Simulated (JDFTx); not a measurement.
Crystal: LiBr.

```
CELL_PARAMETERS angstrom
0.00000 2.75065 2.75065
2.75065 0.00000 2.75065
2.75065 2.75065 0.00000
ATOMIC_POSITIONS crystal
Br 0.50000 0.50000 0.50000
Li 0.00000 0.00000 0.00000
```

| Item | Value |
| --- | --- |
| Program | JDFTx 1.7.0 (patched build) |
| Task | single point |
| Functional | PBE |
| Potentials or basis | PseudoDojo-SR-PBE-0.5-standard |
| Cutoff | 1007 eV |
| Density cutoff | 4027 eV |
| k mesh | 8 × 8 × 8 |
| Occupations | fermi-dirac, width 0.05 eV |
| Spin | no spin polarisation |

On this cell: pressure 0.1 GPa; largest force zero by symmetry; band gap on the k mesh 4.94 eV, direct.

The same run follows on a disturbed copy (atoms moved at random, drawn with an rms of 0.05 Å):

```
Br Li
1.0
     0.00000    2.75065    2.75065
     2.75065    0.00000    2.75065
     2.75065    2.75065    0.00000
Br Li
1 1
Cartesian
  2.8055 2.7223 2.7286
  -0.0218 0.0482 0.0323
```

Task: What does the disturbed cell give?

Result: The energy moves by +1.8 meV/atom; pressure 0.2 GPa; largest force 0.061 eV/Å; band gap on the k mesh 4.93 eV, direct.

Forces in eV/Å, atoms in the order of the input:
```
Br  -0.039  0.039  0.026
Li   0.039 -0.039 -0.026
```

Stress tensor (GPa, compression positive):
```
0.27 0.00 0.00
0.00 0.27 0.00
0.00 0.00 0.18
```

Caveats: forces may be off by hundredths of an eV/Å (some runs).

Time and hardware: of two timed runs behind this (PBE single point; inputs of 2 atoms), the shorter needed 51 s of wall time and the longer 8 min, on one thread of Arm Neoverse V1. Launch command: `jdftx -c 1 -i LiBr.in -o LiBr.out`. The hosts were shared with other jobs.
